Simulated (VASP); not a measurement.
LuTe:

```xyz
2
Lattice="0.0000 2.9805 2.9805 2.9805 0.0000 2.9805 2.9805 2.9805 0.0000" Properties=species:S:1:pos:R:3 pbc="T T T"
Lu    0.0000    0.0000    0.0000
Te    2.9805    2.9805    2.9805
```

```yaml
Program: VASP 6.6.1
Task: single point
Functional: PBE
Potentials_or_basis: VASP PAW PBE potentials, release 64 (Lu, Te)
Cutoff: 520 eV
k_mesh: 8 × 8 × 8
Occupations: fermi-dirac, width 0.05 eV
Spin: no spin polarisation
```

On this cell: pressure 3.3 GPa; largest force zero by symmetry; band gap on the k mesh none (metal or under the smearing width).

The same run follows on a disturbed copy (atoms moved at random, drawn with an rms of 0.05 Å):

```
Lu Te
1.0
     0.00000    2.98050    2.98050
     2.98050    0.00000    2.98050
     2.98050    2.98050    0.00000
Lu Te
1 1
Direct
  0.99292 0.99845 0.01098
  0.49355 0.50830 0.50831
```

Problem. What does the disturbed cell give?

Solution. The energy (extrapolated to zero smearing) moves by +2.4 meV/atom; pressure 3.4 GPa; largest force 0.253 eV/Å; band gap on the k mesh none (metal or under the smearing width).

Forces on the atoms (eV/Å):
```
Lu   0.141 -0.040  0.206
Te  -0.141  0.040 -0.206
```

Stress tensor (GPa, compression positive):
```
 3.39  0.00 -0.01
 0.00  3.34  0.00
-0.01  0.00  3.45
```

Timing: of two timed runs behind this (PBE single point; inputs of 2 atoms), the shorter took 26 s of wall time and the longer 2.4 min, on one MPI rank of AMD EPYC 9R45 (Zen 5). Launch command: `mpirun -np 1 vasp_std > vasp.out`. The hosts were shared, so the times are rough.
